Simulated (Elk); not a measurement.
# TiSeS in Elk: single point with PBE

Aim: the single point of TiSeS with PBE.

Everything below comes from runs of Elk 11.2.3 (patched build). Logs are shortened: lines on timing, memory, paths and dates and some standing lists are left out, and cuts for length are marked.

### 1 The cell of the first run

The cell holds a slab with vacuum, 6 atoms: a = 3.488 Å, b = 3.488 Å, c = 24.102 Å, α = 90.00°, β = 90.00°, γ = 120.00°.

### 2 Single point, PBE (the (0 0 1) slab of TiSeS, cut from the database cell, not relaxed)

File elk.in:

```
tasks
  0
  33
  43
  53

xctype
  20

rgkmax
  8.0

gmaxvr
  14.0

lmaxapw
  9

lmaxo
  8

nrmtscf
  1.5

nempty
  8

epspot
  1e-06

epsengy
  1e-05

maxscl
  120

stype
  3

swidth
  0.001837466

tforce
  .true.

plot3d
  0 0 0
  1 0 0
  0 1 0
  0 0 1
  13 13 87

tshift
  .false.

sppath
  './'

avec
  6.59187113204 0.00000000000 0.00000000000
  -3.29593556614 5.70872785878 0.00000000000
  0.00000000000 0.00000000000 45.54656241075

atoms
  3
  'S.in'
  2
  0.0000000000 0.0000000000 0.3111748765   0.000 0.000 0.000
  0.0000000000 0.0000000000 0.5676615465   0.000 0.000 0.000
  'Ti.in'
  2
  0.3333333300 0.6666666600 0.3663613923   0.000 0.000 0.000
  0.3333333300 0.6666666600 0.6228480622   0.000 0.000 0.000
  'Se.in'
  2
  0.6666666700 0.3333333400 0.4323384535   0.000 0.000 0.000
  0.6666666700 0.3333333400 0.6888251235   0.000 0.000 0.000

ngridk
  6 6 1
```

File S.in:

```
 'S'                                        : spsymb
 'sulphur'                                  : spname
  -16.0000                                  : spzn
   58450.91931                              : spmass
  0.500000E-06    2.0400    35.5775    400    : rminsp, rmt, rmaxsp, nrmt
   7                                        : nstsp
   1   0   1   2.00000  T                   : nsp, lsp, ksp, occsp, spcore
   2   0   1   2.00000  T
   2   1   1   2.00000  T
   2   1   2   4.00000  T
   3   0   1   2.00000  F
   3   1   1   2.00000  F
   3   1   2   2.00000  F
   1                                        : apword
    0.1500   0  F                           : apwe0, apwdm, apwve
   0                                        : nlx
  4    : nlorb
   0   2                                    : lorbl, lorbord
    0.1500   0  F                           : lorbe0, lorbdm, lorbve
    0.1500   1  F
   1   2                                    : lorbl, lorbord
    0.1500   0  F                           : lorbe0, lorbdm, lorbve
    0.1500   1  F
   0   2                                    : lorbl, lorbord
    0.1500   0  F                           : lorbe0, lorbdm, lorbve
   -0.6346   0  T
   2   2
    0.3000   0  F
    0.3000   1  F
```

File Ti.in:

```
 'Ti'                                       : spsymb
 'titanium'                                 : spname
  -22.0000                                  : spzn
   87256.20317                              : spmass
  0.426401E-06    2.2200    49.1981    500    : rminsp, rmt, rmaxsp, nrmt
   9                                        : nstsp
   1   0   1   2.00000  T                   : nsp, lsp, ksp, occsp, spcore
   2   0   1   2.00000  T
   2   1   1   2.00000  T
   2   1   2   4.00000  T
   3   0   1   2.00000  F
   3   1   1   2.00000  F
   3   1   2   4.00000  F
   3   2   2   2.00000  F
   4   0   1   2.00000  F
   1                                        : apword
    0.1500   0  F                           : apwe0, apwdm, apwve
   0                                        : nlx
   5                                        : nlorb
   0   2                                    : lorbl, lorbord
    0.1500   0  F                           : lorbe0, lorbdm, lorbve
    0.1500   1  F
   1   2                                    : lorbl, lorbord
    0.1500   0  F                           : lorbe0, lorbdm, lorbve
    0.1500   1  F
   2   2                                    : lorbl, lorbord
    0.1500   0  F                           : lorbe0, lorbdm, lorbve
    0.1500   1  F
   0   2                                    : lorbl, lorbord
    0.1500   0  F                           : lorbe0, lorbdm, lorbve
   -2.2872   0  T
   1   2                                    : lorbl, lorbord
    0.1500   0  F                           : lorbe0, lorbdm, lorbve
   -1.4164   0  T
```

File Se.in:

```
 'Se'                                       : spsymb
 'selenium'                                 : spname
  -34.0000                                  : spzn
   143935.2749                              : spmass
  0.342997E-06    2.2200    37.1314    500    : rminsp, rmt, rmaxsp, nrmt
  12                                        : nstsp
   1   0   1   2.00000  T                   : nsp, lsp, ksp, occsp, spcore
   2   0   1   2.00000  T
   2   1   1   2.00000  T
   2   1   2   4.00000  T
   3   0   1   2.00000  T
   3   1   1   2.00000  T
   3   1   2   4.00000  T
   3   2   2   4.00000  F
   3   2   3   6.00000  F
   4   0   1   2.00000  F
   4   1   1   2.00000  F
   4   1   2   2.00000  F
   1                                        : apword
    0.1500   0  F                           : apwe0, apwdm, apwve
   0                                        : nlx
   5                                        : nlorb
   0   2                                    : lorbl, lorbord
    0.1500   0  F                           : lorbe0, lorbdm, lorbve
    0.1500   1  F
   1   2                                    : lorbl, lorbord
    0.1500   0  F                           : lorbe0, lorbdm, lorbve
    0.1500   1  F
   2   2                                    : lorbl, lorbord
    0.1500   0  F                           : lorbe0, lorbdm, lorbve
    0.1500   1  F
   2   2                                    : lorbl, lorbord
    0.1500   0  F                           : lorbe0, lorbdm, lorbve
   -1.9444   0  T
   0   2                                    : lorbl, lorbord
    0.1500   0  F                           : lorbe0, lorbdm, lorbve
   -0.6402   0  T
```

Potentials or basis: APW+lo.

Launch:

```
> OMP_NUM_THREADS=8 elk
```

INFO.OUT:

```text
┌─────────────────────────┐
│ Elk code version 11.2.3 │
└─────────────────────────┘

All units are atomic (Hartree, Bohr, etc.)

┌─────────────────────────────────────────────────┐
│ Ground-state run starting from atomic densities │
└─────────────────────────────────────────────────┘

Lattice vectors :
   6.591871132       0.000000000       0.000000000
  -3.295935566       5.708727859       0.000000000
   0.000000000       0.000000000       45.54656241

Reciprocal lattice vectors :
  0.9531717446      0.5503139634      -0.000000000
   0.000000000       1.100627927       0.000000000
   0.000000000      -0.000000000      0.1379508129

Unit cell volume      :    1713.971725
Brillouin zone volume :   0.1447224652

Muffin-tin inner radius fraction :   0.1000000000E-01

Nuclei treated as point charges

Species : 1 (S)
 parameters loaded from : S.in
 name : sulphur
 nuclear charge    :   -16.00000000
 electronic charge :    16.00000000
 atomic mass :    58450.91931
 muffin-tin radius :    2.040000000
 number of radial points in muffin-tin :    597
 inner part over the whole radius :   0.9905094891E-02
 number on inner part of muffin-tin    :    421
 approximate nuclear radius :   0.6195814986E-04
 number of mesh points to nuclear radius :    200
 atomic positions (lattice), magnetic fields (Cartesian) :
  1 :   0.00000000  0.00000000  0.31117488    0.00000000  0.00000000  0.00000000
  2 :   0.00000000  0.00000000  0.56766155    0.00000000  0.00000000  0.00000000

Species : 2 (Ti)
 parameters loaded from : Ti.in
 name : titanium
 nuclear charge    :   -22.00000000
 electronic charge :    22.00000000
 atomic mass :    87256.20317
 muffin-tin radius :    2.220000000
 number of radial points in muffin-tin :    749
 inner part over the whole radius :   0.9799107782E-02
 number on inner part of muffin-tin    :    531
 approximate nuclear radius :   0.6805665174E-04
 number of mesh points to nuclear radius :    259
 atomic positions (lattice), magnetic fields (Cartesian) :
  1 :   0.33333333  0.66666666  0.36636139    0.00000000  0.00000000  0.00000000
  2 :   0.33333333  0.66666666  0.62284806    0.00000000  0.00000000  0.00000000

Species : 3 (Se)
 parameters loaded from : Se.in
 name : selenium
 nuclear charge    :   -34.00000000
 electronic charge :    34.00000000
 atomic mass :    143935.2749
 muffin-tin radius :    2.220000000
 number of radial points in muffin-tin :    749
 inner part over the whole radius :   0.9809803453E-02
 number on inner part of muffin-tin    :    534
 approximate nuclear radius :   0.7785908700E-04
 number of mesh points to nuclear radius :    272
 atomic positions (lattice), magnetic fields (Cartesian) :
  1 :   0.66666667  0.33333334  0.43233845    0.00000000  0.00000000  0.00000000
  2 :   0.66666667  0.33333334  0.68882512    0.00000000  0.00000000  0.00000000

Total number of atoms per unit cell :    6
Total muffin-tin volume :    254.4418616
 ratio of muffin-tin to unit cell volume :   0.1484516097

Spin treatment :
 spin-unpolarised

Number of Bravais lattice symmetries :   24
Number of crystal symmetries         :    6
Crystal has no inversion symmetry
Complex Hermitian eigensolver will be used

k-point grid :      6     6     1
k-point offset :    0.000000000       0.000000000       0.000000000
k-point set is reduced with full crystal symmetry group
Total number of k-points :       10

Muffin-tin radius times maximum |G+k| :    8.000000000
[... 99 lines left out ...]
│ Loop number : 2 │
└─────────────────┘

Energies :
 Fermi                       :    -0.79642300379527E-01
 sum of occupied eigenvalues :     -4300.3973819701
 electron kinetic            :      7498.7832983031
 core electron kinetic       :      6922.7253628399
 Coulomb                     :     -14555.854076333
 Coulomb potential           :     -11385.416905473
 nuclear-nuclear             :      2695.0166408024
 electron-nuclear            :     -23125.375249773
 Madelung                    :     -8863.1456235963
 xc potential                :     -413.76377480072
 exchange                    :     -304.99195902682
 correlation                 :     -6.5150495148009
 electron entropic           :    -0.19339929617331E-03
 total energy                :     -7368.5779799704
[... 13 lines left out ...]
 muffin-tins (core leakage)
  species : 1 (S)
   atom 1                    :    14.25356866     (  0.2019192486E-03)
   atom 2                    :    14.26736869     (  0.2019706500E-03)
  species : 2 (Ti)
   atom 1                    :    19.55071831     ( -0.7385723393E-06)
   atom 2                    :    19.57018186     ( -0.7385722167E-06)
  species : 3 (Se)
   atom 1                    :    32.06074223     (  0.1897179694E-03)
   atom 2                    :    32.03452417     (  0.1896618771E-03)
 total in muffin-tins        :    131.7371039
 total calculated charge     :    143.9990290
 total charge                :    144.0000000
 error                       :   0.9709968587E-03

RMS change in Kohn-Sham potential (target) :   0.2910884145     (  0.1000000000E-05)
Absolute change in total energy (target)   :   0.9810279234E-01 (  0.1000000000E-04)

[... 25 loops left out; their totals and residuals stand in TOTENERGY.OUT and RMSDVS.OUT ...]

┌──────────────────┐
│ Loop number : 28 │
└──────────────────┘

Energies :
 Fermi                       :     0.24094280576526E-02
 sum of occupied eigenvalues :     -4288.3838566313
 electron kinetic            :      7502.4453458113
 core electron kinetic       :      6921.5773659027
 Coulomb                     :     -14557.460640955
 Coulomb potential           :     -11386.038856129
 nuclear-nuclear             :      2695.0166408024
 electron-nuclear            :     -23127.894932939
 Madelung                    :     -8864.4412128909
 xc potential                :     -404.79034631364
 exchange                    :     -305.23636931695
 correlation                 :     -6.5155513540805
 electron entropic           :    -0.75190710499159E-03
 total energy                :     -7366.7679677222
[... 13 lines left out ...]
 muffin-tins (core leakage)
  species : 1 (S)
   atom 1                    :    14.06195198     (  0.2030128762E-03)
   atom 2                    :    14.06217057     (  0.2030025758E-03)
  species : 2 (Ti)
   atom 1                    :    19.92312924     ( -0.7386929219E-06)
   atom 2                    :    19.92457866     ( -0.7386928704E-06)
  species : 3 (Se)
   atom 1                    :    31.98048265     (  0.1884954869E-03)
   atom 2                    :    31.98173960     (  0.1885134234E-03)
 total in muffin-tins        :    131.9340527
 total calculated charge     :    143.9990483
 total charge                :    144.0000000
 error                       :   0.9516633621E-03

RMS change in Kohn-Sham potential (target) :   0.8078549158E-06 (  0.1000000000E-05)
Absolute change in total energy (target)   :   0.3188448318E-05 (  0.1000000000E-04)

Convergence targets achieved

┌──────────────────┐
│ Loop number : 29 │
└──────────────────┘

Energies :
 Fermi                       :     0.24093671100207E-02
 sum of occupied eigenvalues :     -4288.3838623782
 electron kinetic            :      7502.4453199455
 core electron kinetic       :      6921.5773570776
 Coulomb                     :     -14557.460637719
 Coulomb potential           :     -11386.038784891
 nuclear-nuclear             :      2695.0166408024
 electron-nuclear            :     -23127.894997655
 Madelung                    :     -8864.4412452735
 xc potential                :     -404.79039743260
 exchange                    :     -305.23636908823
 correlation                 :     -6.5155513452904
 electron entropic           :    -0.75190712343842E-03
 total energy                :     -7366.7679901142
[... 13 lines left out ...]
 muffin-tins (core leakage)
  species : 1 (S)
   atom 1                    :    14.06195179     (  0.2030128763E-03)
   atom 2                    :    14.06217214     (  0.2030025642E-03)
  species : 2 (Ti)
   atom 1                    :    19.92312934     ( -0.7386930445E-06)
   atom 2                    :    19.92457780     ( -0.7386922096E-06)
  species : 3 (Se)
   atom 1                    :    31.98048301     (  0.1884954917E-03)
   atom 2                    :    31.98173856     (  0.1885134283E-03)
 total in muffin-tins        :    131.9340526
 total calculated charge     :    143.9990483
 total charge                :    144.0000000
 error                       :   0.9516634109E-03

┌──────────────────────────────┐
│ Self-consistent loop stopped │
└──────────────────────────────┘

Warning : core states of species 1 leak from the muffin-tin :   0.2030128763E-03

Warning : core states of species 3 leak from the muffin-tin :   0.1885134283E-03

Wrote STATE.OUT

Warning : forces can be off the total's slope at a low rgkmax or by a GGA

Forces :
 species :    1 (S)
  atom :    1
   Hellmann-Feynman          :     0.00000000    0.00000000   -0.31468391
   IBS                       :    -0.00000000    0.00000000    0.31130088
   total force               :     0.00000000    0.00000000   -0.00338304
   total magnitude           :     0.00338304
  atom :    2
   Hellmann-Feynman          :     0.00000000    0.00000000   -0.29830892
   IBS                       :    -0.00000000   -0.00000000    0.29577348
   total force               :     0.00000000    0.00000000   -0.00253543
   total magnitude           :     0.00253543
 species :    2 (Ti)
  atom :    1
   Hellmann-Feynman          :     0.00000000   -0.00000000   -0.08136175
   IBS                       :    -0.00000000    0.00000000    0.07753921
   total force               :    -0.00000000   -0.00000000   -0.00382255
   total magnitude           :     0.00382255
  atom :    2
   Hellmann-Feynman          :     0.00000000   -0.00000000   -0.08537786
   IBS                       :     0.00000000    0.00000000    0.08101787
   total force               :     0.00000000    0.00000000   -0.00435999
   total magnitude           :     0.00435999
 species :    3 (Se)
  atom :    1
   Hellmann-Feynman          :     0.00000000    0.00000000    0.53231219
   IBS                       :    -0.00000000   -0.00000000   -0.52600933
   total force               :     0.00000000    0.00000000    0.00630286
   total magnitude           :     0.00630286
  atom :    2
   Hellmann-Feynman          :     0.00000000    0.00000000    0.55684599
   IBS                       :     0.00000000   -0.00000000   -0.54904785
   total force               :     0.00000000   -0.00000000    0.00779815
   total magnitude           :     0.00779815
```

Run time: 4.4 min. Hardware: 8 threads of Arm Neoverse V2, shared host; peak memory 1.4 GiB.

What came out:

```yaml
Free_energy: -200459.9692 eV
Largest_force: 0.401 eV/Å
Band_gap_on_the_k_mesh: none (metal or under the smearing width)
Work_function: 5.46 eV
Density_of_states_at_the_Fermi_level: 2.48 states/eV per cell
```

Forces in eV/Å, atoms in the order of the input:
```
S    0.000  0.000 -0.174
Ti   0.000  0.000 -0.197
Se   0.000  0.000  0.324
S    0.000  0.000 -0.130
Ti   0.000  0.000 -0.224
Se   0.000  0.000  0.401
```

Caveat: levels beside a vacuum are less certain in this program; with lmaxo under 10 this program's forces and energies of distorted or low-symmetry cells aren't converged; forces at this basis size can be off by some per cent; some core charge leaks from the spheres.
